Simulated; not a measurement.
# Ni3Se4: the cost of one run

Computed with an electronic-structure code (reference: DFT PBE, plane waves, PAW, scalar-relativistic, no spin polarisation, unless a step's input says otherwise).

1 further run of the same task is left out (for a known fault of the program).

## 1. The system as given

It takes space group C2/m (No. 12, monoclinic). The conventional cell has a = 12.053 Å, b = 3.607 Å, c = 6.145 Å, α = 90.00°, β = 120.61°, γ = 90.00°. Around Ni (site symmetry 2/m) lie 6 Se at 2.42 to 2.44 Å and 2 Ni at 2.59 Å. Ni (site symmetry m) has 6 Se at 2.43 to 2.45 Å and 1 Ni at 2.59 Å as nearest neighbours. Se (site symmetry m) is surrounded by 4 Ni at 2.42 to 2.45 Å. Se (site symmetry m) has 5 Ni at 2.43 to 2.45 Å as nearest neighbours.

Coordinates:

```cif
data_structure
_symmetry_space_group_name_H-M 'C2/m'
_symmetry_Int_Tables_number 12
_cell_length_a 12.0532
_cell_length_b 3.6065
_cell_length_c 6.1452
_cell_angle_alpha 90.000
_cell_angle_beta 120.609
_cell_angle_gamma 90.000
_cell_volume 229.91
loop_
_atom_site_label
_atom_site_type_symbol
_atom_site_symmetry_multiplicity
_atom_site_Wyckoff_symbol
_atom_site_fract_x
_atom_site_fract_y
_atom_site_fract_z
_atom_site_occupancy
Ni1 Ni 2 a 0.00000 0.00000 0.00000 1
Ni2 Ni 4 i 0.75000 0.00000 0.75000 1
Se1 Se 4 i 0.87533 0.00000 0.20866 1
Se2 Se 4 i 0.87533 0.50000 0.70866 1
```

## 2. Baseline

The input, input.yaml:

```yaml
crystal:
  lattice:
    - [0.0, 3.606509, 0.0]
    - [-2.8957, -1.803255, 5.285367]
    - [6.030703, -1.803255, 0.0]
  atoms:
    - { symbol: Ni, position: [0.0, 0.0, 0.0] }
    - { symbol: Ni, position: [1.0, 0.25, 0.75] }
    - { symbol: Ni, position: [1.0, 0.75, 0.25] }
    - { symbol: Se, position: [0.33333, 0.458, 0.20866] }
    - { symbol: Se, position: [0.66667, 0.542, 0.79134] }
    - { symbol: Se, position: [0.33333, 0.958, 0.70866] }
    - { symbol: Se, position: [0.66667, 0.042, 0.29134] }
  symmetry: { tolerance: 0.0003 }
kpoints:
  mp_grid: { grid: [6, 6, 6], shift: [0, 0, 0] }
magnetization:
  spin_polarized: false
scf:
  occupations: { method: fermi_dirac }
hamiltonian:
  pseudopotentials: { kind: paw }
  xc: pbe
basis:
  ecutwfc: 420
output:
  forces: true
  stress: true
  eigenvalues: true
```

Launch:

```console
> dft run input.yaml --threads 1 --pin off --max-ram 2560MiB --backend cpu --events-out ev --progress --plain --runs-dir out
```

What time and memory should one allow on 1 thread of an x86-64 CPU, shared host?

About 54 s, with a peak of 0.75 GiB.
